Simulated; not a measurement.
Response of TlI to small distortions

```
CELL_PARAMETERS angstrom
4.19800 0.00000 0.00000
0.00000 4.19800 0.00000
0.00000 0.00000 4.19800
ATOMIC_POSITIONS crystal
Tl 0.00000 0.00000 0.00000
I 0.50000 0.50000 0.50000
```

Atoms are numbered in the order listed.

The conventional cell has a = 4.198 Å, b = 4.198 Å, c = 4.198 Å, α = 90.00°, β = 90.00°, γ = 90.00°. Around Tl (atom 1) lie 8 I at 3.64 Å. Around I (atom 2) lie 8 Tl at 3.64 Å.

The cell is COD entry 9008795, as deposited and not checked against the literature; nothing was relaxed.

Spin–orbit coupling is left out, though it moves levels of the heavy atoms by tenths of an eV or more.

The calculation used an electronic-structure code, DFT, PBE, all-electron PAW with datasets made for the crystal, scalar-relativistic.

Sampling and basis: a Γ-centred 6×6×6 k mesh, Fermi–Dirac smearing of 0.03 eV, cutoff 240 eV (chosen by the program for this cell), no spin polarisation.

The unchanged cell is at 1.21 GPa.

x, y and z are the Cartesian axes of the cell as listed; fractional coordinates follow a strain, and an engineering shear is twice the off-diagonal strain component.

Vzz stands for the principal value of largest size of the field-gradient tensor, whatever its axis.

Spin–orbit coupling is left out, which moves gradients at and beside heavy atoms by some per cent and at worst by a factor of two.

With z strained by -1.5 % at fixed volume: energy change under 1 meV/atom; stress change (xx, yy, zz, yz, xz, xy) -0.19, -0.19, 0.38, 0.00, 0.00, 0.00 GPa, compression positive; Vzz in 10²¹ V/m²: Tl1 0 → 0.47 (η = 0.00), I2 0 → -2.25 (η = 0.00); gap on the k mesh 1.62 → 1.55 eV.

With this change (xy engineering shear strain of -1.5 %), what becomes of the energy and stress and field gradients and gap?

Energy change under 1 meV/atom; stress change (xx, yy, zz, yz, xz, xy) 0.01, 0.01, 0.01, 0.00, 0.00, 0.11 GPa, compression positive; Vzz in 10²¹ V/m²: Tl1 0 → 1.12 (η = 0.96), I2 0 → -0.52 (η = 0.98); gap on the k mesh 1.62 → 1.57 eV.

With this change (atom 1 (Tl) moved by (0.0000, 0.0000, 0.0800) Å), what becomes of the energy and stress and forces and field gradients and gap?

Energy change under 1 meV/atom; stress change (xx, yy, zz, yz, xz, xy) 0.03, 0.03, 0.03, 0.00, 0.00, 0.00 GPa, compression positive; change of the force on Tl1 (0.000, 0.000, -0.023) eV/Å; Vzz in 10²¹ V/m²: Tl1 0 → 0.15 (η = 0.00), I2 0 → -0.16 (η = 0.00); gap on the k mesh 1.62 → 1.62 eV.

Cost: 4 timed runs behind this (inputs of 2 atoms) took 6 to 10 s of wall time each, on one thread of AMD EPYC 7R43 (Zen 3) or Arm Neoverse V1. Launch command: `dft run input.yaml --threads 1 --pin off --max-ram 2048MiB --backend cpu --events-out ev --progress --plain --runs-dir out`. The hosts were shared with other jobs. The program was a development build.
